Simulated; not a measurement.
An input and the part of its output that reports the observables at the nuclei.

The cell is a computed structure from the Materials Project (it need not be an observed phase).

```yaml
crystal:
  lattice:
    - [5.9461442091, 0.0, 0.0]
    - [-2.9730721045, 5.1495119396, 0.0]
    - [0.0, 0.0, 15.38652]
  atoms:
    - { symbol: Sr, position: [0.3333333333, 0.6666666667, 0.52781] }
    - { symbol: Sr, position: [0.3333333333, 0.6666666667, 0.801052] }
    - { symbol: Sr, position: [0.3333333333, 0.6666666667, 0.301052] }
    - { symbol: Sr, position: [0.3333333333, 0.6666666667, 0.02781] }
    - { symbol: Sr, position: [0.6666666667, 0.3333333333, 0.698948] }
    - { symbol: Sr, position: [0.6666666667, 0.3333333333, 0.198948] }
    - { symbol: Sr, position: [0.6666666667, 0.3333333333, 0.97219] }
    - { symbol: Sr, position: [0.6666666667, 0.3333333333, 0.47219] }
    - { symbol: Ta, position: [0.0, 0.0, 0.649519] }
    - { symbol: Ta, position: [0.0, 0.0, 0.850481] }
    - { symbol: Ta, position: [0.0, 0.0, 0.149519] }
    - { symbol: Ta, position: [0.0, 0.0, 0.350481] }
    - { symbol: O, position: [0.0, 0.751597, 0.25] }
    - { symbol: O, position: [0.039858, 0.730553, 0.9071] }
    - { symbol: O, position: [0.269447, 0.960142, 0.4071] }
    - { symbol: O, position: [0.039858, 0.309305, 0.4071] }
    - { symbol: O, position: [0.0, 0.248403, 0.75] }
    - { symbol: O, position: [0.248403, 0.248403, 0.25] }
    - { symbol: O, position: [0.269447, 0.309305, 0.9071] }
    - { symbol: O, position: [0.690695, 0.960142, 0.9071] }
    - { symbol: O, position: [0.309305, 0.269447, 0.5929] }
    - { symbol: O, position: [0.248403, 0.0, 0.75] }
    - { symbol: O, position: [0.690695, 0.730553, 0.4071] }
    - { symbol: O, position: [0.309305, 0.039858, 0.0929] }
    - { symbol: O, position: [0.730553, 0.690695, 0.0929] }
    - { symbol: O, position: [0.751597, 0.751597, 0.75] }
    - { symbol: O, position: [0.960142, 0.690695, 0.5929] }
    - { symbol: O, position: [0.730553, 0.039858, 0.5929] }
    - { symbol: O, position: [0.751597, 0.0, 0.25] }
    - { symbol: O, position: [0.960142, 0.269447, 0.0929] }
kpoints:
  mp_grid: { grid: [5, 5, 2] }
scf:
  occupations: { method: fermi_dirac, width: 0.02 }
hamiltonian:
  xc: pbe
  pseudopotentials: { kind: paw }
output:
  forces: true
  stress: true
  populations: true
  efg:
    quadrupole_moments_barn: { Sr: 0.305, Ta: 3.17, O: -0.02558 }
    contact_densities: true
  write_density: true
  write_potential: true
  elf: true
  volumetric_format: npy
```

```sh
dft run input.yaml --threads 1 --pin off --max-ram 2560MiB --backend cpu --events-out ev --progress --plain --runs-dir out
```

Of the output, the block on the nuclei alone is shown; the set-up, the SCF iterations, energies, forces and stress are cut. One atom of each set with nearly equal values is shown.

```
--- PAW observables at the nuclei: V_zz in 10²¹ V/m², potentials from the cell's mean, atoms counted from 1 ---
  atom   1  Sr V_zz =    +3.320257   η = 0.0000   by run symmetry: allowed   C_q = +24.4865 MHz
            electrostatic potential = -5510.640907 V   contact ρ = 401064.157261 e/Å³
  atom   2  Sr V_zz =    +8.080524   η = 0.0000   by run symmetry: allowed   C_q = +59.5928 MHz
            electrostatic potential = -5511.914553 V   contact ρ = 401065.708937 e/Å³
  atom   9  Ta V_zz =    +8.156156   η = 0.0000   by run symmetry: allowed   C_q = +625.1714 MHz
            electrostatic potential = -14486.206231 V   contact ρ = 8154535.065883 e/Å³
  atom  13  O  V_zz =    -3.698154   η = 0.2890   by run symmetry: allowed   C_q = +2.2874 MHz
            electrostatic potential = -625.731556 V   contact ρ = 2156.772706 e/Å³
  atom  14  O  V_zz =    -1.670620   η = 0.3121   by run symmetry: allowed   C_q = +1.0333 MHz
            electrostatic potential = -625.330509 V   contact ρ = 2157.314112 e/Å³
```

The run took 52 s of wall time (52 s of CPU time) and 1.2 GiB at its peak, on 1 thread of Intel Xeon Platinum 8488C (Sapphire Rapids) (x86_64; 48 cores open to the job, memory cap 2.5 GiB, no GPU), a shared host with a load of 0.4 a core.

Without spin–orbit coupling the gradients at and beside Ta can be off by some per cent, at some sites by more. With these PAW files V_zz is typically within 2 to 3 % of all-electron values, but misses above 10 % occur on Ta.
